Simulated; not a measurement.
## RbLaS₂: eigenvalues along the path

```
Rb La S
1.0
     2.12652    1.22775    7.64333
    -2.12652    1.22775    7.64333
     0.00000   -2.45549    7.64333
Rb La S
1 1 2
Cartesian
  0.0000 0.0000 0.0000
  0.0000 0.0000 11.4650
  0.0000 0.0000 5.3587
  0.0000 0.0000 17.5713
```

Atoms are numbered in the order listed.

The geometry is COD entry 4030785, unchecked; take it as a test cell. The listed cell was then made from it by scaling, straining or moving an atom.

Spin–orbit coupling is left out, though it moves levels of the heavy atoms by tenths of an eV or more.

Computed with DFT, LDA, all-electron LAPW, scalar-relativistic.

The runs use a Γ-centred 7×7×7 k mesh, Fermi–Dirac smearing of 0.01 eV, basis error target 0.5 meV/atom, no spin polarisation.

Path points, in fractions of the reciprocal vectors: Γ (0.000, 0.000, 0.000), T (0.500, 0.500, 0.500), H2 (0.816, 0.184, 0.500), H0 (0.500, -0.184, 0.184), L (0.500, 0.000, 0.000), S0 (0.342, -0.342, 0.000), S2 (0.658, 0.000, 0.342), F (0.500, 0.000, 0.500). Levels in eV from the valence-band top; bands 29 to 49, counted from the lowest band of the run. The gap is 2.40 eV, indirect from Γ to F (0.5, 0, 0.5).

```
# k(1/Å) point b29 b30 b31 b32 b33 b34 b35 b36 b37 b38 b39 b40 b41 b42 b43 b44 b45 b46 b47 b48 b49
0.000 Γ -14.90 -14.41 -14.41 -10.58 -10.23 -9.35 -9.35 -8.86 -2.25 -1.39 -1.39 -0.23 0.00 0.00 3.55 3.59 3.70 3.70 3.82 3.82 4.02
0.082 - -14.90 -14.41 -14.41 -10.63 -10.17 -9.35 -9.35 -8.88 -2.22 -1.39 -1.39 -0.29 -0.01 -0.01 3.51 3.68 3.71 3.71 3.81 3.81 4.02
0.164 - -14.90 -14.41 -14.41 -10.71 -10.04 -9.35 -9.35 -8.93 -2.13 -1.37 -1.37 -0.46 -0.04 -0.04 3.47 3.73 3.73 3.81 3.81 3.83 4.02
0.247 - -14.90 -14.41 -14.41 -10.79 -9.89 -9.35 -9.35 -9.01 -2.00 -1.36 -1.36 -0.68 -0.07 -0.07 3.45 3.75 3.75 3.81 3.81 3.94 4.02
0.329 - -14.90 -14.41 -14.41 -10.84 -9.78 -9.35 -9.35 -9.08 -1.86 -1.34 -1.34 -0.88 -0.10 -0.10 3.43 3.78 3.78 3.81 3.81 3.99 4.02
0.411 T -14.90 -14.41 -14.41 -10.86 -9.73 -9.35 -9.35 -9.11 -1.79 -1.34 -1.34 -0.97 -0.11 -0.11 3.43 3.79 3.79 3.80 3.80 4.00 4.02
0.598 - -14.87 -14.50 -14.42 -10.75 -9.85 -9.36 -9.33 -9.11 -1.73 -1.60 -1.30 -0.60 -0.30 -0.16 3.21 3.69 3.78 3.81 3.88 3.92 4.05
0.785 - -14.80 -14.71 -14.47 -10.48 -10.09 -9.40 -9.34 -9.13 -1.72 -1.62 -1.24 -0.60 -0.42 -0.17 3.03 3.47 3.74 3.77 3.86 3.89 4.04
0.971 - -14.89 -14.72 -14.54 -10.28 -10.18 -9.46 -9.39 -9.19 -1.61 -1.61 -1.18 -0.71 -0.66 -0.18 3.07 3.23 3.71 3.77 3.84 3.87 3.97
1.158 - -14.97 -14.71 -14.61 -10.34 -10.03 -9.49 -9.41 -9.29 -1.62 -1.42 -1.11 -0.87 -0.77 -0.34 3.15 3.27 3.67 3.76 3.83 3.86 3.95
1.345 H2 -14.92 -14.84 -14.60 -10.24 -10.13 -9.43 -9.39 -9.38 -1.49 -1.46 -1.20 -0.85 -0.82 -0.38 3.25 3.47 3.56 3.74 3.84 3.84 3.94
1.403 - -14.91 -14.85 -14.60 -10.22 -10.15 -9.43 -9.39 -9.38 -1.51 -1.44 -1.21 -0.85 -0.81 -0.37 3.26 3.48 3.54 3.74 3.84 3.84 3.94
1.460 - -14.90 -14.86 -14.60 -10.20 -10.18 -9.43 -9.40 -9.37 -1.53 -1.42 -1.22 -0.86 -0.81 -0.37 3.26 3.50 3.53 3.74 3.83 3.84 3.94
1.518 - -14.90 -14.86 -14.60 -10.20 -10.18 -9.43 -9.40 -9.37 -1.53 -1.42 -1.22 -0.86 -0.81 -0.37 3.26 3.50 3.53 3.74 3.83 3.84 3.94
1.575 - -14.91 -14.85 -14.60 -10.22 -10.15 -9.43 -9.39 -9.38 -1.51 -1.44 -1.21 -0.85 -0.81 -0.37 3.26 3.48 3.54 3.74 3.84 3.84 3.94
1.633 H0 -14.92 -14.84 -14.60 -10.24 -10.13 -9.43 -9.39 -9.38 -1.49 -1.46 -1.20 -0.85 -0.82 -0.38 3.25 3.47 3.56 3.74 3.84 3.84 3.94
1.742 - -14.92 -14.83 -14.60 -10.26 -10.12 -9.46 -9.37 -9.36 -1.52 -1.51 -1.14 -0.84 -0.84 -0.34 3.31 3.50 3.53 3.72 3.82 3.85 3.94
1.850 - -15.00 -14.73 -14.61 -10.40 -9.97 -9.50 -9.36 -9.34 -1.69 -1.50 -0.93 -0.85 -0.85 -0.34 3.25 3.54 3.57 3.71 3.81 3.86 3.95
1.959 - -15.06 -14.62 -14.61 -10.53 -9.82 -9.54 -9.37 -9.32 -1.85 -1.42 -0.93 -0.87 -0.62 -0.44 3.13 3.58 3.61 3.70 3.79 3.86 3.96
2.068 - -15.10 -14.62 -14.55 -10.62 -9.68 -9.56 -9.41 -9.32 -1.97 -1.27 -0.96 -0.93 -0.57 -0.40 2.99 3.57 3.64 3.69 3.78 3.86 3.96
2.176 L -15.11 -14.62 -14.52 -10.65 -9.60 -9.57 -9.45 -9.32 -2.01 -1.12 -1.04 -0.97 -0.63 -0.31 2.93 3.57 3.66 3.69 3.78 3.86 3.97
2.349 - -15.05 -14.65 -14.51 -10.59 -9.82 -9.44 -9.44 -9.27 -1.92 -1.37 -1.12 -0.80 -0.50 -0.32 2.95 3.60 3.66 3.70 3.77 3.85 3.96
2.522 - -14.90 -14.72 -14.48 -10.44 -10.07 -9.42 -9.40 -9.17 -1.74 -1.49 -1.15 -1.00 -0.30 -0.22 3.02 3.65 3.66 3.78 3.79 3.84 3.95
2.694 - -14.82 -14.67 -14.45 -10.36 -10.24 -9.39 -9.38 -9.04 -1.87 -1.40 -1.24 -0.86 -0.20 -0.15 3.15 3.67 3.72 3.82 3.83 3.92 3.96
2.867 - -14.88 -14.48 -14.42 -10.51 -10.23 -9.37 -9.36 -8.92 -2.12 -1.40 -1.35 -0.30 -0.20 -0.06 3.37 3.70 3.73 3.81 3.82 3.86 3.98
3.040 Γ -14.90 -14.41 -14.41 -10.58 -10.23 -9.35 -9.35 -8.86 -2.25 -1.39 -1.39 -0.23 0.00 0.00 3.55 3.59 3.70 3.70 3.82 3.82 4.02
3.242 - -14.87 -14.51 -14.42 -10.48 -10.24 -9.37 -9.36 -8.94 -2.08 -1.40 -1.32 -0.39 -0.19 -0.11 3.34 3.67 3.78 3.79 3.86 3.88 3.97
3.444 - -14.79 -14.74 -14.48 -10.30 -10.25 -9.41 -9.38 -9.10 -1.69 -1.39 -1.34 -0.86 -0.40 -0.15 3.22 3.59 3.76 3.79 3.85 3.89 3.96
3.646 - -14.92 -14.71 -14.57 -10.26 -10.22 -9.47 -9.32 -9.24 -1.74 -1.35 -1.30 -0.76 -0.70 -0.19 3.29 3.41 3.71 3.78 3.83 3.83 3.94
3.848 - -14.97 -14.75 -14.61 -10.23 -10.20 -9.49 -9.33 -9.31 -1.80 -1.27 -1.12 -1.01 -0.66 -0.28 3.31 3.43 3.63 3.73 3.82 3.84 3.94
4.050 S0 -14.90 -14.86 -14.60 -10.19 -10.19 -9.43 -9.40 -9.37 -1.53 -1.41 -1.22 -0.86 -0.81 -0.37 3.26 3.51 3.52 3.74 3.83 3.84 3.94
4.106 - -14.89 -14.87 -14.60 -10.20 -10.18 -9.43 -9.39 -9.37 -1.52 -1.44 -1.21 -0.85 -0.82 -0.37 3.27 3.50 3.53 3.73 3.83 3.84 3.94
4.161 - -14.89 -14.87 -14.60 -10.20 -10.18 -9.43 -9.39 -9.38 -1.49 -1.47 -1.21 -0.84 -0.82 -0.37 3.28 3.50 3.53 3.73 3.83 3.84 3.94
4.217 - -14.89 -14.87 -14.60 -10.20 -10.18 -9.43 -9.39 -9.38 -1.49 -1.47 -1.21 -0.84 -0.82 -0.37 3.28 3.50 3.53 3.73 3.83 3.84 3.94
4.272 - -14.89 -14.87 -14.60 -10.20 -10.18 -9.43 -9.39 -9.37 -1.52 -1.44 -1.21 -0.85 -0.82 -0.37 3.27 3.50 3.53 3.73 3.83 3.84 3.94
4.328 S2 -14.90 -14.86 -14.60 -10.19 -10.19 -9.43 -9.40 -9.37 -1.53 -1.41 -1.22 -0.86 -0.81 -0.37 3.26 3.51 3.52 3.74 3.83 3.84 3.94
4.421 - -14.97 -14.77 -14.60 -10.21 -10.18 -9.45 -9.44 -9.30 -1.74 -1.25 -1.13 -0.95 -0.72 -0.39 3.11 3.53 3.55 3.75 3.84 3.84 3.94
4.515 - -15.03 -14.68 -14.61 -10.26 -10.18 -9.47 -9.46 -9.21 -1.96 -1.25 -1.05 -0.80 -0.69 -0.37 2.89 3.57 3.58 3.77 3.85 3.85 3.96
4.608 - -15.07 -14.62 -14.60 -10.32 -10.18 -9.48 -9.46 -9.13 -2.14 -1.24 -1.12 -0.71 -0.50 -0.32 2.65 3.59 3.62 3.77 3.85 3.86 3.99
4.702 - -15.10 -14.62 -14.54 -10.36 -10.19 -9.49 -9.45 -9.07 -2.26 -1.23 -1.16 -0.74 -0.28 -0.27 2.47 3.61 3.65 3.77 3.86 3.87 4.03
4.795 F -15.11 -14.62 -14.52 -10.38 -10.19 -9.49 -9.45 -9.05 -2.31 -1.22 -1.17 -0.76 -0.27 -0.19 2.40 3.61 3.66 3.77 3.87 3.87 4.05
```

Cost: the run behind this (4 atoms in its input) took 56 s of wall time on one thread of Arm Neoverse V2, with a peak memory of 0.53 GiB. Command: `dft run input.yaml --threads 1 --pin off --max-ram 4096MiB --backend cpu --events-out ev --progress --plain --runs-dir out`. The host was shared with other jobs. The program was a development build.
